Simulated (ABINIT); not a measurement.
A calculation with ABINIT 10.8.3 (patched build) of LiO (native input, structure from a POSCAR):

The input run.abi:

```
# Pseudopotentials
pp_dirpath "./"
pseudos "O.GGA_PBE-JTH.xml, Li.GGA_PBE-JTH.xml"

# Structure
structure "poscar:POSCAR"
natom 2

# Plane-wave basis
ecut 23.0
pawecutdg 45.0
pawxcdev 0

# k points
kptopt 1
ngkpt 10 10 12
nshiftk 1
shiftk 0.0 0.0 0.0

# Exchange and correlation
ixc 11

# Bands and occupations
nband 9
occopt 3
tsmear 0.00183747

# SCF cycle
nstep 100
tolvrs 1.0e-9

# Output
iomode 3
prtwf 0
prteig 0
prtebands 0
enunit 2
prtden 1
prtvha 1
prtvclmb 1
prtpot 1
```

Contents of POSCAR:

```
LiO
1.0
    2.6716060000      0.0000000000      0.0000000000
    0.0000000000      2.6716060000      0.0000000000
    0.0000000000      0.0000000000      2.1318820000
O Li
1 1
Direct
    0.5000000000      0.5000000000      0.5000000000  O
    0.0000000000      0.0000000000      0.0000000000  Li
```

Potentials or basis: JTH PAW PBE v2.0.

Run with:

```console
$ abinit run.abi > log 2>&1
```

The cell comes from a database or a generator and needn't be the stable form of this composition.

Write the same calculation in another form: ASE script, Cartesian positions.

As run:

Contents of run.py:

```python
import json, os
import numpy as np
from ase.units import GPa
from ase.calculators.abinit import Abinit, AbinitProfile
from ase.io import read

atoms = read('LiO.xyz')

profile = AbinitProfile(command='abinit', pp_paths=[os.path.abspath('pseudos')])
params = dict(
    pps='pawxml', xc='PBE',
    ecut=625.8619,
    pawecutdg=1224.5124,
    pawxcdev=0,
    kptopt=1,
    ngkpt=[10, 10, 12],
    nshiftk=1,
    shiftk=[0.0, 0.0, 0.0],
    ixc=11,
    nband=9,
    occopt=3,
    tsmear=0.05,
    nstep=100,
    tolvrs=1e-09,
    prtwf=0,
    prtden=0,
)

atoms.calc = Abinit(profile=profile, directory='run', **params)
energy = atoms.get_potential_energy()
forces = atoms.get_forces()
stress = atoms.get_stress()
print(f'energy {energy:.6f} eV')
print('forces (eV/A)')
print(np.round(forces, 5))
print('stress (GPa, Voigt, tension positive)', np.round(stress / GPa, 4))
json.dump(dict(energy=energy, forces=forces.tolist(), stress=stress.tolist(), cell=atoms.cell.tolist(), frac=atoms.get_scaled_positions(wrap=False).tolist()), open('results.json', 'w'))
```

LiO.xyz

```xyz
2
Lattice="2.6716060000 0.0000000000 0.0000000000 0.0000000000 2.6716060000 0.0000000000 0.0000000000 0.0000000000 2.1318820000" Properties=species:S:1:pos:R:3 pbc="T T T"
O      1.3358030000      1.3358030000      1.0659410000
Li     0.0000000000      0.0000000000      0.0000000000
```

Potentials or basis: JTH PAW PBE v2.0.

Launch:

```console
$ python run.py
```

Both were run:

|  | native input, structure from a POSCAR | ASE script, Cartesian positions |
| --- | --- | --- |
| Pressure | -1.8 GPa | -1.8 GPa |
| Band gap on the k mesh | none (metal or under the smearing width) | none (metal or under the smearing width) |
| Valence electrons inside the program's atomic spheres | O 4.41; Li 2.09 | O 4.41; Li 2.09 |

Keys that steer only the numerical path or the files written may differ.

Caveat: an odd number of electrons without spin polarisation forces a metal; a magnetic or distorted state may lie lower.

Cost: of two timed runs behind this (PBE single point; inputs of 2 atoms), the shorter needed 12 s of wall time and the longer 13 s, on one thread of Intel Xeon Platinum 8488C (Sapphire Rapids). The hosts were shared, so the times are rough.
